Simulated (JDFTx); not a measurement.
# Nb (Im-3m) in JDFTx: a series of runs

Runs on Nb. Level: LDA. Tasks: equation of state.

All numbers are computed with JDFTx 1.7.0 (patched build); they aren't measurements. Logs are shortened: lines on timing, memory, paths and dates and some standing lists are left out, and cuts for length are marked. The log counts tension as positive stress, the text compression.

## (1) The crystal as given

Symmetry: Im-3m, No. 229, cubic system. The conventional cell has a = 3.328 Å, b = 3.328 Å, c = 3.328 Å, α = 90.00°, β = 90.00°, γ = 90.00°. Nb (site symmetry m-3m) is surrounded by 8 Nb at 2.88 Å.

## (2) Equation of state, LDA, 17.32 Å³/atom (volume scaled by 0.94)

Input file Nb.in:

```
lattice \
   -3.0802201456     3.0802201456     3.0802201456 \
    3.0802201456    -3.0802201456     3.0802201456 \
    3.0802201456     3.0802201456    -3.0802201456
coords-type Cartesian
ion Nb     0.0000000000     0.0000000000     0.0000000000 1

ion-species pseudo/Nb.upf
elec-cutoff 41
elec-ex-corr lda-PW
kpoint-folding 11 11 11
elec-smearing Fermi 0.0018374661
elec-n-bands 12
electronic-SCF nIterations 100 energyDiffThreshold 1e-09
electronic-minimize nIterations 30 energyDiffThreshold 1e-7
forces-output-coords Cartesian

dump-name run.$VAR
dump End Ecomponents EigStats BandEigs Kpoints Forces Stress ElecDensity Dtot KEdensity
```

Potentials or basis: PseudoDojo-SR-LDA-0.4.1-standard.

On the command line:

```console
$ jdftx -c 1 -i Nb.in -o Nb.out
```

Output:

```text
*************** JDFTx 1.7.0 (patched build) ***************

Input parsed successfully to the following command list (including defaults):
[... the input with its defaults ...]

---------- Setting up symmetries ----------

Found 48 point-group symmetries of the bravais lattice
Found 48 space-group symmetries with basis
Applied RMS atom displacement 0 bohrs to make symmetries exact.

---------- Initializing the Grid ----------
R =
[     -3.08022      3.08022      3.08022  ]
[      3.08022     -3.08022      3.08022  ]
[      3.08022      3.08022     -3.08022  ]
unit cell volume = 116.898
G =
[ -6.80428e-18    1.01992    1.01992  ]
[    1.01992 -6.80428e-18    1.01992  ]
[    1.01992    1.01992 -6.80428e-18  ]
Minimum fftbox size, Smin = [  32  32  32  ]
Chosen fftbox size, S = [  32  32  32  ]

---------- Exchange Correlation functional ----------
Initalized Slater LDA exchange.
Initalized Perdew-Wang LDA correlation.

---------- Setting up pseudopotentials ----------
Width of ionic core gaussian charges (only for fluid interactions / plotting) set to 0

Reading pseudopotential file 'pseudo/Nb.upf':
  'Nb' pseudopotential, 'SLA  PW   NOGX NOGC' functional
  Generated using ONCVPSP code by D. R. Hamann
  13 valence electrons, 4 orbitals, 6 projectors, 1001 radial grid points, with lMax = 2
    4S    l: 0   occupation:  2.0   eigenvalue: -2.148500
    4P    l: 1   occupation:  6.0   eigenvalue: -1.271948
    4D    l: 2   occupation:  4.0   eigenvalue: -0.117876
    5S    l: 0   occupation:  1.0   eigenvalue: -0.154161
  Core radius for overlap checks: 1.37 bohrs.

Initialized 1 species with 1 total atoms.

Folded 1 k-points by 11x11x11 to 1331 k-points.

---------- Setting up k-points, bands, fillings ----------
Reduced to 56 k-points under symmetry.
Computing the number of bands and number of electrons
Calculating initial fillings.
nElectrons:  13.000000   nBands: 12   nStates: 56

----- Setting up reduced wavefunction bases (one per k-point) -----
average nbasis = 1465.657 , ideal nbasis = 1465.801

---------- Setting up ewald sum ----------
Optimum gaussian width for ewald sums = 1.923223 bohr.
Real space sum over 2197 unit cells with max indices [  6  6  6  ]
Reciprocal space sum over 2197 terms with max indices [  6  6  6  ]

---------- Allocating electronic variables ----------
Initializing wave functions:  linear combination of atomic orbitals
Note: number of bands (12) exceeds available atomic orbitals (10)
Nb pseudo-atom occupations:   s ( 2 2 )  p ( 6 )  d ( 3 )
	FillingsUpdate:  mu: +0.691088944  nElectrons: 13.000000
LCAOMinimize: Iter:   0  F: -57.5876248084187665  |grad|_K:  3.098e-04  alpha:  1.000e+00
	FillingsUpdate:  mu: +0.689241872  nElectrons: 13.000000
LCAOMinimize: Iter:   1  F: -57.5879076246285351  |grad|_K:  6.885e-06  alpha:  7.385e-01  linmin: -1.881e-02  cgtest:  2.077e-01
LCAOMinimize: Encountered beta<0, resetting CG.
	FillingsUpdate:  mu: +0.689236040  nElectrons: 13.000000
LCAOMinimize: Iter:   2  F: -57.5879078076477811  |grad|_K:  2.046e-07  alpha:  9.581e-01  linmin:  1.857e-02  cgtest: -7.318e-02
	FillingsUpdate:  mu: +0.689237243  nElectrons: 13.000000
LCAOMinimize: Iter:   3  F: -57.5879078077746698  |grad|_K:  2.122e-08  alpha:  7.650e-01  linmin:  4.191e-03  cgtest:  4.204e-02
LCAOMinimize: Converged (|Delta F|<1.000000e-06 for 2 iters).

-------- Electronic minimization -----------
Will mix electronic density at each iteration.
	FillingsUpdate:  mu: +0.689237243  nElectrons: 13.000000
	FillingsUpdate:  mu: +0.682306490  nElectrons: 13.000000
SCF: Cycle:  0   F: -57.605863790892336   dF: -1.796e-02   |Residual|: 1.916e-02   |deigs|: 2.340e-01
	FillingsUpdate:  mu: +0.680646097  nElectrons: 13.000000
SCF: Cycle:  1   F: -57.606138054434155   dF: -2.743e-04   |Residual|: 8.693e-03   |deigs|: 5.360e-03
	FillingsUpdate:  mu: +0.679642994  nElectrons: 13.000000
SCF: Cycle:  2   F: -57.606163072487227   dF: -2.502e-05   |Residual|: 1.593e-03   |deigs|: 1.858e-03
	FillingsUpdate:  mu: +0.679754024  nElectrons: 13.000000
SCF: Cycle:  3   F: -57.606163750670021   dF: -6.782e-07   |Residual|: 2.422e-04   |deigs|: 3.013e-04
	FillingsUpdate:  mu: +0.679726805  nElectrons: 13.000000
SCF: Cycle:  4   F: -57.606163834340165   dF: -8.367e-08   |Residual|: 1.081e-04   |deigs|: 7.246e-05
	FillingsUpdate:  mu: +0.679710495  nElectrons: 13.000000
SCF: Cycle:  5   F: -57.606163844421189   dF: -1.008e-08   |Residual|: 5.386e-05   |deigs|: 4.881e-05
	FillingsUpdate:  mu: +0.679716618  nElectrons: 13.000000
SCF: Cycle:  6   F: -57.606163847380664   dF: -2.959e-09   |Residual|: 1.118e-05   |deigs|: 2.618e-05
	FillingsUpdate:  mu: +0.679715998  nElectrons: 13.000000
SCF: Cycle:  7   F: -57.606163847818266   dF: -4.376e-10   |Residual|: 6.338e-06   |deigs|: 2.091e-05
	FillingsUpdate:  mu: +0.679715128  nElectrons: 13.000000
SCF: Cycle:  8   F: -57.606163847943613   dF: -1.253e-10   |Residual|: 1.764e-06   |deigs|: 1.860e-05
SCF: Converged (|Delta E|<1.000000e-09 for 2 iters).

Setting wave functions to eigenvectors of Hamiltonian

# Stress tensor in Cartesian coordinates [Eh/a0^3]:
[  4.00818e-05            0            0  ]
[            0  4.00818e-05            0  ]
[            0            0  4.00818e-05  ]

# Ionic positions in cartesian coordinates:
ion Nb   0.000000000000000   0.000000000000000   0.000000000000000 1

# Forces in Cartesian coordinates:
force Nb  -0.000000000000000  -0.000000000000000  -0.000000000000000 1

# Energy components:
   Eewald =      -49.9177350883113462
       EH =        7.2211788819685161
     Eloc =      -32.6490092065593132
      Enl =        7.8359744709346053
      Exc =      -13.0482996908684381
 Exc_core =        4.7396131496471821
       KE =       18.2126967522656784
-------------------------------------
     Etot =      -57.6055807309231156
       TS =        0.0005831170204992
-------------------------------------
        F =      -57.6061638479436127

IonicMinimize: Iter:   0  F: -57.606163847943613  |grad|_K:  0.000e+00
IonicMinimize: Converged (|grad|_K<1.000000e-04).

#--- Lowdin population analysis ---
# oxidation-state Nb +0.035

Dumping 'run.eigStats' ...
	eMin: -1.309837 at state 0 ( [ +0.000000 +0.000000 +0.000000 ] spin 0 )
	HOMO: +0.679627 at state 3 ( [ +0.000000 +0.000000 +0.272727 ] spin 0 )
	mu  : +0.679715
	LUMO: +0.680002 at state 18 ( [ +0.090909 +0.090909 +0.272727 ] spin 0 )
	eMax: +1.350074 at state 47 ( [ +0.272727 +0.272727 -0.272727 ] spin 0 )
	HOMO-LUMO gap: +0.000375
	Optical gap  : +0.007272 at state 24 ( [ +0.090909 +0.181818 -0.181818 ] spin 0 )
Done!
```

It took 20 s on 1 thread of Arm Neoverse V1, shared host; peak memory 0.07 GiB.

What came out:

- Free energy: -1567.5436 eV
- Pressure: -1.2 GPa
- Band gap on the k mesh: none (metal or under the smearing width)

## (3) Equation of state, LDA, 17.69 Å³/atom (volume scaled by 0.96)

Nb.in: that of step 2 with these lines changed.

```diff
@@ -1,5 +1,5 @@
 lattice \
-   -3.0802201456     3.0802201456     3.0802201456 \
-    3.0802201456    -3.0802201456     3.0802201456 \
-    3.0802201456     3.0802201456    -3.0802201456
+   -3.1019125514     3.1019125514     3.1019125514 \
+    3.1019125514    -3.1019125514     3.1019125514 \
+    3.1019125514     3.1019125514    -3.1019125514
 coords-type Cartesian
```

Potentials or basis: PseudoDojo-SR-LDA-0.4.1-standard.

On the command line:

```console
$ jdftx -c 1 -i Nb.in -o Nb.out
```

Run time: 20 s. Hardware: 1 thread of Arm Neoverse V1, shared host; peak memory 0.07 GiB.

Results (log left out):

| Quantity | Value |
| --- | --- |
| Free energy | -1567.5367 eV |
| Pressure | -4.9 GPa |
| Band gap on the k mesh | none (metal or under the smearing width) |

## (4) Equation of state, LDA, 18.06 Å³/atom (volume scaled by 0.98)

Nb.in: that of step 3 with these lines changed.

```diff
@@ -1,5 +1,5 @@
 lattice \
-   -3.1019125514     3.1019125514     3.1019125514 \
-    3.1019125514    -3.1019125514     3.1019125514 \
-    3.1019125514     3.1019125514    -3.1019125514
+   -3.1233057277     3.1233057277     3.1233057277 \
+    3.1233057277    -3.1233057277     3.1233057277 \
+    3.1233057277     3.1233057277    -3.1233057277
 coords-type Cartesian
```

On the command line:

```console
$ jdftx -c 1 -i Nb.in -o Nb.out
```

Wall time 20 s (1 thread of Arm Neoverse V1, shared host); peak memory 0.07 GiB.

The run converged. Its results:

```yaml
Free_energy: -1567.5216 eV
Pressure: -8.3 GPa
Band_gap_on_the_k_mesh: none (metal or under the smearing width)
```

## (5) Equation of state, LDA, 18.43 Å³/atom

Nb.in: that of step 4 with these lines changed.

```diff
@@ -1,5 +1,5 @@
 lattice \
-   -3.1233057277     3.1233057277     3.1233057277 \
-    3.1233057277    -3.1233057277     3.1233057277 \
-    3.1233057277     3.1233057277    -3.1233057277
+   -3.1444097851     3.1444097851     3.1444097851 \
+    3.1444097851    -3.1444097851     3.1444097851 \
+    3.1444097851     3.1444097851    -3.1444097851
 coords-type Cartesian
```

On the command line:

```console
$ jdftx -c 1 -i Nb.in -o Nb.out
```

Wall time 20 s (1 thread of Arm Neoverse V1, shared host); peak memory 0.07 GiB.

Results (log left out):

```
Free energy            : -1567.4991 eV
Pressure               : -11.4 GPa
Band gap on the k mesh : none (metal or under the smearing width)
```

## (6) Equation of state, LDA, 18.80 Å³/atom (volume scaled by 1.02)

Nb.in: that of step 5 with these lines changed.

```diff
@@ -1,5 +1,5 @@
 lattice \
-   -3.1444097851     3.1444097851     3.1444097851 \
-    3.1444097851    -3.1444097851     3.1444097851 \
-    3.1444097851     3.1444097851    -3.1444097851
+   -3.1652342979     3.1652342979     3.1652342979 \
+    3.1652342979    -3.1652342979     3.1652342979 \
+    3.1652342979     3.1652342979    -3.1652342979
 coords-type Cartesian
```

Potentials or basis: PseudoDojo-SR-LDA-0.4.1-standard.

On the command line:

```console
$ jdftx -c 1 -i Nb.in -o Nb.out
```

Wall time 20 s (1 thread of Arm Neoverse V1, shared host); peak memory 0.08 GiB.

Results (log left out):

| Property | Result |
| --- | --- |
| Free energy | -1567.4697 eV |
| Pressure | -14.2 GPa |
| Band gap on the k mesh | none (metal or under the smearing width) |

## (7) Equation of state, LDA, 19.17 Å³/atom (volume scaled by 1.04)

Nb.in: that of step 6 with these lines changed.

```diff
@@ -1,5 +1,5 @@
 lattice \
-   -3.1652342979     3.1652342979     3.1652342979 \
-    3.1652342979    -3.1652342979     3.1652342979 \
-    3.1652342979     3.1652342979    -3.1652342979
+   -3.1857883432     3.1857883432     3.1857883432 \
+    3.1857883432    -3.1857883432     3.1857883432 \
+    3.1857883432     3.1857883432    -3.1857883432
 coords-type Cartesian
```

On the command line:

```console
$ jdftx -c 1 -i Nb.in -o Nb.out
```

It took 20 s on 1 thread of Arm Neoverse V1, shared host; peak memory 0.08 GiB.

The run converged. Its results:

- Free energy: -1567.4341 eV
- Pressure: -16.8 GPa
- Band gap on the k mesh: none (metal or under the smearing width)

## (8) Equation of state, LDA, 19.53 Å³/atom (volume scaled by 1.06)

Nb.in: that of step 7 with these lines changed.

```diff
@@ -1,5 +1,5 @@
 lattice \
-   -3.1857883432     3.1857883432     3.1857883432 \
-    3.1857883432    -3.1857883432     3.1857883432 \
-    3.1857883432     3.1857883432    -3.1857883432
+   -3.2060805359     3.2060805359     3.2060805359 \
+    3.2060805359    -3.2060805359     3.2060805359 \
+    3.2060805359     3.2060805359    -3.2060805359
 coords-type Cartesian
```

On the command line:

```console
$ jdftx -c 1 -i Nb.in -o Nb.out
```

Wall time 37 s (1 thread of Arm Neoverse V1, shared host); peak memory 0.08 GiB.

Results (log left out):

| Property | Result |
| --- | --- |
| Free energy | -1567.3928 eV |
| Pressure | -19.1 GPa |
| Band gap on the k mesh | none (metal or under the smearing width) |

## (9) Equation of state, LDA

Potentials or basis: PseudoDojo-SR-LDA-0.4.1-standard.

No new run: the results of the series are fitted here.

What came out:

```
Equilibrium volume : 17.22 Å³/atom (rough: see the caveat)
Bulk modulus       : 187 GPa (rough)
```

Energy against volume, from the lowest point:
```csv
volume (Å³/atom),energy (meV/atom)
17.322,0.00
17.691,6.90
18.060,21.95
18.428,44.49
18.797,73.87
19.165,109.49
19.534,150.76
```

Caveat: the minimum lies near or beyond the end of the volumes run.
